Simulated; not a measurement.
**PdAu3: the effect of functional**

PdAu3:

```
CELL_PARAMETERS angstrom
4.07108 0.00000 0.00000
0.00000 4.07108 0.00000
0.00000 0.00000 4.07108
ATOMIC_POSITIONS crystal
Au 0.50000 0.50000 0.00000
Au 0.50000 0.00000 0.50000
Au 0.00000 0.50000 0.50000
Pd 0.00000 0.00000 0.00000
```

The cell comes from a database or a generator and needn't be the stable form of this composition.

Alike in all runs:

| Quantity | Value |
| --- | --- |
| Program | unnamed code |
| Task | band structure |
| Potentials or basis | all-electron LAPW, scalar-relativistic |
| Cutoff | 231 eV (chosen from the basis error) |
| Basis error allowed | 0.002 eV/atom |
| k mesh | 7 × 7 × 7 |
| Occupations | fermi-dirac, width 0.05 eV |
| Spin | no spin polarisation |

| functional | pressure (GPa) |
| --- | --- |
| PBEsol | -5.3 |
| LDA | -10.0 |
| r2SCAN | ? |

**Question.** What does the run with functional r2SCAN give?

**Answer.** Pressure -0.4 GPa.

Wall-clock times with 4 atoms in the input: PBEsol band structure, 39 s; LDA band structure, 40 s; r2SCAN band structure, 44 s. They ran on 2 threads of Arm Neoverse V1. The times give a sense of scale, and aren't a controlled comparison. The hosts were shared, and the program was a development build.
